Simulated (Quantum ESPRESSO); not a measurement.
TeWS in Quantum ESPRESSO: the effect of functional

The system is TeWS, a slab with vacuum.

```
S Te W
1.0
     3.35967    0.00000    0.00000
    -1.67984    2.90956    0.00000
     0.00000    0.00000   23.96888
S Te W
2 2 2
Direct
  0.66667 0.33333 0.08709
  0.66667 0.33333 0.21379
  0.33333 0.66667 0.53077
  0.33333 0.66667 0.37207
  0.33333 0.66667 0.15044
  0.66667 0.33333 0.45144
```

Alike in all runs:

- Program: Quantum ESPRESSO 7.5
- Task: single point
- Potentials or basis: PseudoDojo 0.4 SR PBEsol stringent
- Cutoff: 1225 eV
- Density cutoff: 4898 eV
- k mesh: 3 × 3 × 1
- Occupations: gaussian, width 0.05 eV
- Spin: collinear spin, ferromagnetic start
- Starting moments: [0.0, 0.0, 0.0, 0.0, 2.0, 2.0] μB
- Hubbard terms: W d U = 7 eV

Question: One run gave: moment 4.00 μB; largest force 0.78 eV/Å. Which functional did it use?
A. LDA
B. PBEsol
C. RPBE
D. revPBE
E. PW91

Answer: A.

```tsv
functional	moment (μB)	largest force (eV/Å)
LDA	4.00	0.78
PBEsol	4.37	1.99
revPBE	4.38	2.51
RPBE	4.38	2.57
PW91	4.38	2.37
```

Caveats: all runs use coarse meshes; the potentials were made for another functional, which shifts forces and pressure (some runs).

Runs at the PBE level aren't shown here.

Wall-clock times with 6 atoms in the input: revPBE+U single point, 5.1 min; RPBE+U single point, 5.2 min; PW91+U single point, 5.2 min; PBEsol+U single point, 5.3 min; LDA+U single point, 9.3 min. They ran on 2 MPI ranks of Arm Neoverse N1. This isn't a like-for-like benchmark. The hosts were shared, so the times are rough.
